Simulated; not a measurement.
# Cu3N: stress in a strained cell

Cu3N is deformed so: zz strain of +1 %. What stress and forces result, by LAPW, PAW and all-electron datasets made for the crystal?

Method: DFT PBEsol, scalar-relativistic.

## 1. Starting point

The structure is cubic, space group Pm-3m (No. 221). The conventional cell has a = 3.814 Å, b = 3.814 Å, c = 3.814 Å, α = 90.00°, β = 90.00°, γ = 90.00°. Cu (site symmetry 4/mmm) has 2 N at 1.91 Å in its first shell of neighbours. Around N (site symmetry m-3m) lie 6 Cu at 1.91 Å.

Coordinates:

```cif
data_structure
_symmetry_space_group_name_H-M 'P 1'
_symmetry_Int_Tables_number 1
_cell_length_a 3.8140
_cell_length_b 3.8140
_cell_length_c 3.8140
_cell_angle_alpha 90.000
_cell_angle_beta 90.000
_cell_angle_gamma 90.000
_cell_volume 55.48
loop_
_atom_site_label
_atom_site_type_symbol
_atom_site_fract_x
_atom_site_fract_y
_atom_site_fract_z
_atom_site_occupancy
Cu1 Cu 0.50000 0.00000 0.00000 1
Cu2 Cu 0.00000 0.50000 0.00000 1
Cu3 Cu 0.00000 0.00000 0.50000 1
N1 N 0.00000 0.00000 0.00000 1
```

Atoms are numbered in the order of the input: Cu1, Cu2, Cu3, N4.

## 2. The deformed structure

Space group Pm-3m before, P4/mmm after.

## 3. All-electron LAPW

Input file input.yaml:

```yaml
crystal:
  lattice:
    - [3.814, 0.0, 0.0]
    - [0.0, 3.814, 0.0]
    - [0.0, 0.0, 3.85214]
  atoms:
    - { symbol: Cu, position: [0.5, 0.0, 0.0] }
    - { symbol: Cu, position: [0.0, 0.5, 0.0] }
    - { symbol: Cu, position: [0.0, 0.0, 0.5] }
    - { symbol: "N", position: [0.0, 0.0, 0.0] }
kpoints:
  mp_grid: { grid: [10, 10, 10] }
  band_path:
    path:
      - [0.0, 0.0, 0.0]
      - [0.0, 0.5, 0.0]
      - [0.5, 0.5, 0.0]
      - [0.0, 0.0, 0.0]
      - [0.0, 0.0, 0.5]
      - [0.0, 0.5, 0.5]
      - [0.5, 0.5, 0.5]
      - [0.0, 0.0, 0.5]
      - [0.0, 0.5, 0.0]
    npoints: 5
scf:
  occupations: { method: fermi_dirac, width: 0.08 }
hamiltonian:
  xc: pbesol
  pseudopotentials: { kind: all_electron, lapw: { basis_error: 0.001 } }
output:
  forces: true
  stress: true
  eigenvalues: true
```

On the command line:

```sh
$ dft run input.yaml --threads 1 --pin off --max-ram 4096MiB --backend cpu --events-out ev --progress --plain --runs-dir out
```

Output, shortened:

```text
LAPW: plane waves up to 10.777 Å⁻¹, error target 1.0e-3 eV per atom; small_component_spin mean_spin; N in spheres of 0.835 Å, 7 of its electrons in bands, Dirac shells []; Cu in spheres of 1.072 Å, 19 of its electrons in bands, Dirac shells []
[...]
Pseudopotentials: kind: all_electron
Pseudopotential: Cu, LAPW, valence charge 19, Koelling and Harmon's equation, gaussian nucleus
Pseudopotential: N, LAPW, valence charge 7, Koelling and Harmon's equation, gaussian nucleus
Functional definition: PBEsol
[...]
Crystal: 4 atoms, lattice volume = 56.036 Å³
Basis set: ecut = 442.5265496502122 eV, 1197 PW (Γ), exchange–correlation at level 2
Bands: 39, of which v1, the nominal top of the filled ones, is band 32 counted from 1 (31 counted from 0)
Symmetry: 16 space group operations
Space group: P4/mmm (ITA 123), of the structure as read, at distance tolerance 3.8e-5 Å
k-points: 126 of 1000
[...]
SCF iter   1: F=—  HF=-136481.805896 eV  |F-HF|=—  |Δ(HF+E_count)|=         —  Δρ=1.19e-1  dr2=8.58e0  ethr=1.34e-2  ⟨swp⟩=2.0  Hψ=31171  notcnv=0
[...]
the basis was enlarged: its passes take 634.9 KiB over the memory plan, 1 of 1 planned eigensolver slots
[...]
SCF iter  12: F=-136477.145016 eV  HF=-136477.145016 eV  |F-HF|=4.00e-8  |Δ(HF+E_count)|=   8.32e-9  Δρ=4.60e-6  dr2=1.56e-8  ethr=6.08e-10  ⟨swp⟩=3.0  Hψ=14246  notcnv=0
[...]
NSCF: frozen V_eff on 41 k-points
SCF converged after 12 iterations
Free energy (F): -136477.145016 eV
[...]
E sigma→0 (E₀):  -136477.143376 eV
Entropy (-TS):   -0.003280 eV (-0.820 meV/atom)
Fermi energy:    10.893998 eV
[...]
--- Forces (eV/Å), atoms counted from 1 ---
  atom   1  Cu     0.00000000     0.00000000     0.00000000
  atom   2  Cu     0.00000000     0.00000000     0.00000000
  atom   3  Cu     0.00000000     0.00000000     0.00000000
  atom   4  N      0.00000000     0.00000000     0.00000000
[...]
--- Stress (GPa, compression-positive) ---
       -5.305159       0.000000       0.000000
        0.000000      -5.305159       0.000000
        0.000000       0.000000      -7.038343
  P = ⅓ Tr σ = -5.8829 GPa (-58.829 kbar)
--- Band table (eV; the first three rows and the last of 126) ---
[...]
```

Wall time 83 s (1 thread of Intel Xeon 6975P-C (Granite Rapids), shared host); peak memory 1.1 GiB.

Read from it: pressure -5.88 GPa; gap 0.17 eV, indirect from A to M.

## 4. Frozen-core PAW

Input file input.yaml:

```yaml
crystal:
  lattice:
    - [3.814, 0.0, 0.0]
    - [0.0, 3.814, 0.0]
    - [0.0, 0.0, 3.85214]
  atoms:
    - { symbol: Cu, position: [0.5, 0.0, 0.0] }
    - { symbol: Cu, position: [0.0, 0.5, 0.0] }
    - { symbol: Cu, position: [0.0, 0.0, 0.5] }
    - { symbol: "N", position: [0.0, 0.0, 0.0] }
kpoints:
  mp_grid: { grid: [10, 10, 10] }
scf:
  occupations: { method: fermi_dirac, width: 0.08 }
hamiltonian:
  xc: pbesol
  pseudopotentials: { kind: paw }
output:
  forces: true
  stress: true
  eigenvalues: true
  efg: { contact_densities: true }
  write_density: true
  write_potential: true
  elf: true
  volumetric_format: npy
```

On the command line:

```sh
$ dft run input.yaml --threads 1 --pin off --max-ram 4096MiB --backend cpu --events-out ev --progress --plain --runs-dir out
```

Output, shortened:

```text
[...]
Pseudopotentials: kind: paw
Pseudopotential: Cu, paw, valence charge 19, recommended cutoff 420 eV (normal)
Pseudopotential: N, paw, valence charge 5, recommended cutoff 420 eV (normal)
[... 1 set-up line as earlier in the session ...]
[...]
Crystal: 4 atoms, lattice volume = 56.036 Å³
Basis set: ecut = 420 eV, 1069 PW (Γ), exchange–correlation on 54×54×54 points (8 copies of the dense FFT grid, shifted against one another)
Bands: 38, of which v1, the nominal top of the filled ones, is band 31 counted from 1 (30 counted from 0)
[... 2 set-up lines as earlier in the session ...]
k-points: 126 of 1000
[...]
SCF iter   1: F=—  HF=-20143.640892 eV  |F-HF|=—  |Δ(HF+E_count)|=         —  Δρ=1.49e-2  dr2=8.58e-2  ethr=1.77e-3  ⟨swp⟩=5.9  Hψ=16815  notcnv=0  defer=51
[...]
--- Stress (GPa, compression-positive) ---
       -5.271629       0.000000       0.000000
        0.000000      -5.271629       0.000000
        0.000000       0.000000      -7.007907
  P = ⅓ Tr σ = -5.8504 GPa (-58.504 kbar)
--- PAW observables at the nuclei: V_zz in 10²¹ V/m², potentials from the cell's mean, atoms counted from 1 ---
  atom   1  Cu V_zz =    -4.094322   η = 0.0579   by run symmetry: allowed
            electrostatic potential = -3755.772927 V   contact ρ = 147251.046854 e/Å³
  atom   2  Cu V_zz =    -4.094322   η = 0.0579   by run symmetry: allowed
            electrostatic potential = -3755.772927 V   contact ρ = 147251.046854 e/Å³
  atom   3  Cu V_zz =    -3.674495   η = 0.0000   by run symmetry: allowed
            electrostatic potential = -3755.799297 V   contact ρ = 147249.942795 e/Å³
  atom   4  N  V_zz =    +0.209213   η = 0.0000   by run symmetry: allowed
            electrostatic potential = -514.158235 V   contact ρ = 1402.515608 e/Å³
--- Band table (eV; the first three rows and the last of 126) ---
[...]
```

Run time: 11 s. Hardware: 1 thread of Intel Xeon 6975P-C (Granite Rapids), shared host; peak memory 0.55 GiB.

This run gives: pressure -5.85 GPa; Vzz Cu1 -4.09 (η = 0.06), Cu3 -3.67 (η = 0.00), N4 0.21 (η = 0.00) (10²¹ V/m²).

Density in a lattice plane of the grid's cell (edges 3.81 and 3.85 Å, at 0.000 of the third edge), which holds Cu and N.

Values in e/Å³, 12 rows by 12 columns:
```
 3.14  2.45  1.16  0.61  2.08 12.50 28.22 12.50  2.08  0.61  1.16  2.45
 1.53  1.14  0.62  0.37  0.65  2.07  3.57  2.07  0.65  0.37  0.62  1.14
 0.76  0.59  0.37  0.24  0.24  0.32  0.41  0.32  0.24  0.24  0.37  0.59
 3.41  2.02  0.65  0.24  0.16  0.14  0.15  0.14  0.16  0.24  0.65  2.02
27.90 12.50  2.13  0.33  0.14  0.09  0.08  0.09  0.14  0.33  2.13 12.50
70.12 28.65  3.73  0.43  0.15  0.08  0.04  0.08  0.15  0.43  3.73 28.65
27.90 12.50  2.13  0.33  0.14  0.09  0.08  0.09  0.14  0.33  2.13 12.50
 3.41  2.02  0.65  0.24  0.16  0.14  0.15  0.14  0.16  0.24  0.65  2.02
 0.76  0.59  0.37  0.24  0.24  0.32  0.41  0.32  0.24  0.24  0.37  0.59
 1.53  1.14  0.62  0.37  0.65  2.07  3.57  2.07  0.65  0.37  0.62  1.14
 3.14  2.45  1.16  0.61  2.08 12.50 28.22 12.50  2.08  0.61  1.16  2.45
 3.40  3.18  1.57  0.79  3.55 28.29 70.12 28.29  3.55  0.79  1.57  3.18
```
Columns run along the first of these edges and rows up along the second, over one cell in 12 and 12 even steps from the bottom left corner. Atoms in the plane (fractional): Cu at (0.50, 0.00), Cu at (0.00, 0.50), N at (0.00, 0.00).

ELF in the same plane.

Ten even steps from '0' (0.00) to '9' (0.92):
```
135786312368986321368753
667875211235553211257876
888864211222222211246888
776543211122222111234567
332222211111111111222223
111111111111111111111111
222111111111211111111122
553221111111111111112235
986422111111111111122468
997422111111111111122479
986422111111111111122468
553221111111111111112235
222111111111211111111122
111111111111111111111111
332222211111111111222223
776543211122222111234567
888864211222222211246888
667875211235553211257876
135786312368986321368753
014786312479997421368741
```
Columns run along the first of these edges and rows up along the second, over one cell in 24 and 20 even steps from the bottom left corner. Atoms in the plane (fractional): Cu at (0.50, 0.00), Cu at (0.00, 0.50), N at (0.00, 0.00).

Both are smooth fields of the valence electrons: close to the nuclei they are not physical.

The highest ELF values outside the cores: 0.81 in the shell around N, 0.6 Å from N.

## 5. All-electron PAW on datasets made for the crystal

Changes to input.yaml since step 4:

```diff
@@ -16,3 +16,3 @@
   xc: pbesol
-  pseudopotentials: { kind: paw }
+  pseudopotentials: { kind: all_electron, datasets: crystal }
 output:
@@ -22,5 +22 @@
   efg: { contact_densities: true }
-  write_density: true
-  write_potential: true
-  elf: true
-  volumetric_format: npy
```

On the command line:

```sh
$ dft run input.yaml --threads 1 --pin off --max-ram 4096MiB --backend cpu --events-out ev --progress --plain --runs-dir out
```

Output:

```text
hamiltonian.pseudopotentials.datasets: crystal makes datasets for this crystal and solves the spheres of its atoms anew in each pass: cutoff 460.0 eV, the density's 1840.0 eV; for an error of 0.50 meV an atom under PBE, 2.0 meV for the cell; an energy difference from a run of another recipe may be off by several times the error for the cell, under r2SCAN by more, where some 0.1 meV an atom stays at smaller errors; N in spheres of 0.863 Å, 5 of its electrons in bands; Cu in spheres of 1.037 Å, 11 of its electrons in bands, 8 on its site; only band paths and densities of states list, in semicore columns, the levels of the semicore shells that are solved separately: 3s of Cu, 3p of Cu
Engine: dft
[... 1 set-up line as earlier in the session ...]
Pseudopotential: Cu, paw, valence charge 19, recommended cutoff 460 eV (normal), Koelling and Harmon's equation, gaussian nucleus
Pseudopotential: N, paw, valence charge 5, recommended cutoff 460 eV (normal), Koelling and Harmon's equation, gaussian nucleus
[... 1 set-up line as earlier in the session ...]
  exchange = pbesol_x
  correlation = pbesol_c
Crystal: 4 atoms, lattice volume = 56.036 Å³
Basis set: ecut = 460 eV, 1245 PW (Γ), exchange–correlation on 54×54×54 points (8 copies of the dense FFT grid, shifted against one another)
Bands: 23, of which v1, the nominal top of the filled ones, is band 19 counted from 1 (18 counted from 0)
[... 2 set-up lines as earlier in the session ...]
k-points: 126 of 1000
Non-local potential: Cu, projectors of the file, l = 0: 1, l = 1: 1, l = 2: 2
Non-local potential: N, projectors of the file, l = 0: 1, l = 1: 1
PAW form: soft (Blöchl's): semilocal exchange-correlation on the pseudo side does not see the compensation charge
PAW one-centre angular grid: Cu, 590 points (default); XC on its mesh's 1831 points in the sphere
PAW one-centre angular grid: N, 110 points (default); XC on its mesh's 1907 points in the sphere
Initial density: superposition of atomic densities (neutral atoms: chi_scale 0, normalization atom)
Initial wavefunctions: pseudopotential atomic-orbital guess
Functional: x = pbesol(κ = 0.804, μ = 0.12345679012345678), c = pbesol(β = 0.046)
iter 1 solved again at ethr=6.11e-2 eV; its pass at ethr=1.00e-1 eV (dr2=2.32e1 eV) is discarded
SCF iter   1: F=—  HF=-136481.764928 eV  |F-HF|=—  |Δ(HF+E_count)|=         —  Δρ=2.23e-1  dr2=2.38e1  ethr=6.11e-2  ⟨swp⟩=2.0  Hψ=14418  notcnv=0
preconditioner: auto → Kerker (q_TF=auto, 2.557 Å⁻¹)  [metal: Δε(μ)=0.149 eV  Ē_g=6.879 eV  σ=0.080 eV  W_gap=0.43  n_scr=18 (ndim 8)  ℏωp=30.6 eV  f_vac=0.041  D(μ)=0.43/eV (n_scr^D=0)]
SCF iter   2: F=—  HF=-136479.244761 eV  |F-HF|=—  |Δ(HF+E_count)|=    2.52e0  Δρ=1.12e-1  dr2=3.98e0  ethr=6.11e-2  ⟨swp⟩=3.1  Hψ=7952  notcnv=0  defer=2
preconditioner: auto → Resta (q_TF=auto, 2.557 Å⁻¹)  ε∞=14.6  [insulator: Δε(μ)=1.069 eV  Ē_g=8.287 eV  σ=0.080 eV  W_gap=1.00  n_scr=18 (ndim 8)  ℏωp=30.6 eV  f_vac=0.046  D(μ)=0.00/eV (n_scr^D=0)  ε∞_Penn≈14.6]
SCF iter   3: F=—  HF=-136477.310308 eV  |F-HF|=—  |Δ(HF+E_count)|=    1.93e0  Δρ=3.12e-2  dr2=5.19e-1  ethr=1.05e-2  ⟨swp⟩=3.0  Hψ=7721  notcnv=0
SCF iter   4: F=—  HF=-136477.155239 eV  |F-HF|=—  |Δ(HF+E_count)|=   1.55e-1  Δρ=1.25e-2  dr2=6.12e-2  ethr=1.36e-3  ⟨swp⟩=2.8  Hψ=5947  notcnv=0  defer=4
SCF iter   5: F=—  HF=-136477.147272 eV  |F-HF|=—  |Δ(HF+E_count)|=   7.97e-3  Δρ=8.11e-3  dr2=2.58e-2  ethr=1.61e-4  ⟨swp⟩=3.2  Hψ=7169  notcnv=0  defer=12
SCF iter   6: F=—  HF=-136477.143557 eV  |F-HF|=—  |Δ(HF+E_count)|=   3.71e-3  Δρ=2.28e-3  dr2=2.73e-3  ethr=6.78e-5  ⟨swp⟩=3.0  Hψ=5723  notcnv=0  defer=4
SCF iter   7: F=—  HF=-136477.146685 eV  |F-HF|=—  |Δ(HF+E_count)|=   3.13e-3  Δρ=2.27e-3  dr2=2.30e-3  ethr=7.18e-6  ⟨swp⟩=3.0  Hψ=7923  notcnv=0  defer=3
SCF iter   8: F=—  HF=-136477.146345 eV  |F-HF|=—  |Δ(HF+E_count)|=   3.41e-4  Δρ=1.06e-3  dr2=4.62e-4  ethr=6.06e-6  ⟨swp⟩=3.0  Hψ=6566  notcnv=0  defer=1
iter 9 solved again at ethr=7.68e-8 eV; its pass at ethr=1.22e-6 eV (dr2=2.92e-5 eV) is discarded
SCF iter   9: F=—  HF=-136477.146278 eV  |F-HF|=—  |Δ(HF+E_count)|=   6.66e-5  Δρ=2.32e-4  dr2=2.79e-5  ethr=7.68e-8  ⟨swp⟩=2.4  Hψ=10969  notcnv=0
SCF iter  10: F=—  HF=-136477.146229 eV  |F-HF|=—  |Δ(HF+E_count)|=   4.91e-5  Δρ=1.40e-4  dr2=1.39e-5  ethr=7.34e-8  ⟨swp⟩=2.6  Hψ=5438  notcnv=0
SCF iter  11: F=—  HF=-136477.146231 eV  |F-HF|=—  |Δ(HF+E_count)|=   1.80e-6  Δρ=3.89e-5  dr2=1.43e-6  ethr=3.67e-8  ⟨swp⟩=2.5  Hψ=5391  notcnv=0
SCF iter  12: F=—  HF=-136477.146231 eV  |F-HF|=—  |Δ(HF+E_count)|=   5.25e-7  Δρ=1.59e-5  dr2=1.33e-7  ethr=3.77e-9  ⟨swp⟩=3.0  Hψ=5776  notcnv=0
SCF iter  13: F=-136477.146231 eV  HF=-136477.146231 eV  |F-HF|=5.06e-8  |Δ(HF+E_count)|=   4.18e-8  Δρ=1.12e-5  dr2=5.59e-8  ethr=3.50e-10  ⟨swp⟩=3.1  Hψ=7109  notcnv=0
SCF 1 converged in 13 iterations: F = -136477.146231 eV  dr2 = 5.59e-8
  Residual-converged pass: ⟨swp⟩=3.1  Hψ=6225  notcnv=0  max |occ|·‖R‖ = 6.6e-6 eV (tolerance 6.7e-6 eV)  dr2=5.63e-8  dr2_onsite=3.66e-8  max |Δocc| = 1.1e-9
SCF converged after 13 iterations
Free energy (F): -136477.146231 eV
Harris-Foulkes:  -136477.146231 eV  (|F-HF|=5.06e-8)
Internal energy: -136477.142950 eV  (E = F + TS)
E sigma→0 (E₀):  -136477.144590 eV
Entropy (-TS):   -0.003282 eV (-0.820 meV/atom)
Past the cutoff: the bands carry plane waves up to 1.75 times it, of which those up to 1.5 times it add -0.000363 eV an atom, each by itself; the spheres take 0.000393 eV an atom off the energy for waves past 1.75 times it
By the cutoff:   a pressure is off by up to 0.010 GPa (1.2 times the spheres' own share and the shells' term, over an atom's volume, and 0.004 GPa: a bound that held against runs at twice the plane waves)
Past the cutoffs: a stress includes 0.0019 GPa for waves and charges beyond them, in addition to the slope of what the spheres take
In the spheres:  the bands' charges fall short by 7.4e-6 e at most (sound up to 1e-3), those of shells solved beside the bands by 1.5e-7 e (sound up to 5e-4)
Fermi energy:    10.894097 eV
--- Per-component energies (eV) ---
  The terms above E_closure are by the made datasets' own strengths, without shells solved beside the bands.
--- Forces (eV/Å), atoms counted from 1 ---
  atom   1  Cu     0.00000000    -0.00000000     0.00000000
  atom   2  Cu     0.00000000    -0.00000000     0.00000000
  atom   3  Cu    -0.00000000     0.00000000     0.00000000
  atom   4  N     -0.00000000     0.00000000     0.00000000
  max |Σ_I F_I| component: 2.60e-29 eV/Å
--- Stress (GPa, compression-positive) ---
       -5.308752       0.000000       0.000000
        0.000000      -5.308752       0.000000
        0.000000       0.000000      -7.042600
  P = ⅓ Tr σ = -5.8867 GPa (-58.867 kbar)
  It holds what live shells' own plane waves past their cutoff add
--- PAW observables at the nuclei: V_zz in 10²¹ V/m², potentials from the cell's mean, atoms counted from 1 ---
  atom   1  Cu V_zz =    -4.043533   η = 0.0573   by run symmetry: allowed
            electrostatic potential = -3754.273756 V   contact ρ = 147321.401933 e/Å³
  atom   2  Cu V_zz =    -4.043533   η = 0.0573   by run symmetry: allowed
            electrostatic potential = -3754.273756 V   contact ρ = 147321.401933 e/Å³
  atom   3  Cu V_zz =    -3.610615   η = 0.0000   by run symmetry: allowed
            electrostatic potential = -3754.303072 V   contact ρ = 147320.299695 e/Å³
  atom   4  N  V_zz =    +0.198104   η = 0.0000   by run symmetry: allowed
            electrostatic potential = -513.425508 V   contact ρ = 1402.774322 e/Å³
--- Band table (eV; the first three rows and the last of 126) ---
  k-point 0: bands = ["-6.0022", "5.5353", "5.9539", "5.9769", "5.9769", "6.9207", "6.9498", "6.9498", "7.3288", "7.3710", "8.2265", "8.2430", "8.4475", "8.4475", "8.4736", "8.9828", "8.9842", "8.9842", "9.0155", "11.7260", "15.8527", "16.0161", "17.1921"]
  k-point 1: bands = ["-5.9671", "5.3555", "5.8475", "5.8750", "5.8750", "6.9304", "7.0516", "7.0516", "7.3390", "7.4126", "8.2272", "8.3894", "8.4486", "8.4486", "8.4635", "8.9828", "8.9904", "9.0093", "9.0093", "11.8419", "15.3610", "16.0750", "17.3666"]
  k-point 2: bands = ["-5.8723", "4.6906", "5.6723", "5.6723", "5.9892", "6.9563", "7.2466", "7.2466", "7.3475", "7.5302", "8.2287", "8.4365", "8.4516", "8.4516", "8.5529", "8.9169", "8.9829", "9.0848", "9.0848", "12.1051", "14.6569", "16.2565", "17.4943"]
  k-point 125: bands = ["-4.6971", "2.9950", "2.9950", "3.0478", "7.2003", "7.7758", "7.7758", "7.8212", "7.8212", "7.8458", "7.8578", "8.6405", "8.6506", "8.9344", "8.9408", "8.9408", "10.7645", "10.7645", "10.7665", "11.5011", "11.5484", "11.5484", "16.8191"]
  guard bands above this table: 0 of the run's 23 bands, where the rule asks 3: the bands that hold charge and the lowest empty level above them stay in the table. A level can be missing at the table's top as with no guard band: raise scf.n_extra_bands
```

Wall time 36 s (1 thread of Intel Xeon 6975P-C (Granite Rapids), shared host); peak memory 1.2 GiB.

This run gives: pressure -5.89 GPa; Vzz Cu1 -4.04 (η = 0.06), Cu3 -3.61 (η = 0.00), N4 0.20 (η = 0.00) (10²¹ V/m²).

## 6. Side by side

Stress (GPa, compression positive):

```
          method     xx     yy     zz    yz    xz    xy
            LAPW  -5.31  -5.31  -7.04  0.00  0.00  0.00
             PAW  -5.27  -5.27  -7.01  0.00  0.00  0.00
crystal datasets  -5.31  -5.31  -7.04  0.00  0.00  0.00
```

| method | pressure (GPa) | gap on the k mesh (eV) | Vzz Cu1 (10²¹ V/m²) | Vzz Cu3 (10²¹ V/m²) | Vzz N4 (10²¹ V/m²) | SCF cycles, by the record's count |
| --- | --- | --- | --- | --- | --- | --- |
| LAPW | -5.88 | 0.17 | – | – | – | 12 |
| PAW | -5.85 | – | -4.09 | -3.67 | 0.21 | 10 |
| crystal datasets | -5.89 | – | -4.04 | -3.61 | 0.20 | 13 |

## 7. What came out

```
                                 quantity                                              value
                                 pressure  LAPW -5.88, PAW -5.85, crystal datasets -5.89 GPa
largest shear or deviatoric stress (LAPW)                                           1.16 GPa
```

What this shows: The largest part of the stress beyond the pressure is 1.16 GPa in size, in the zz component; the atoms are carried along and not relaxed. No run of the undeformed cell stands beside it, so pressure and stress hold what the given cell had before the change, as far as its symmetry allows. PAW: stress within 0.04 GPa of LAPW. Crystal datasets: stress within 0.01 GPa of LAPW.
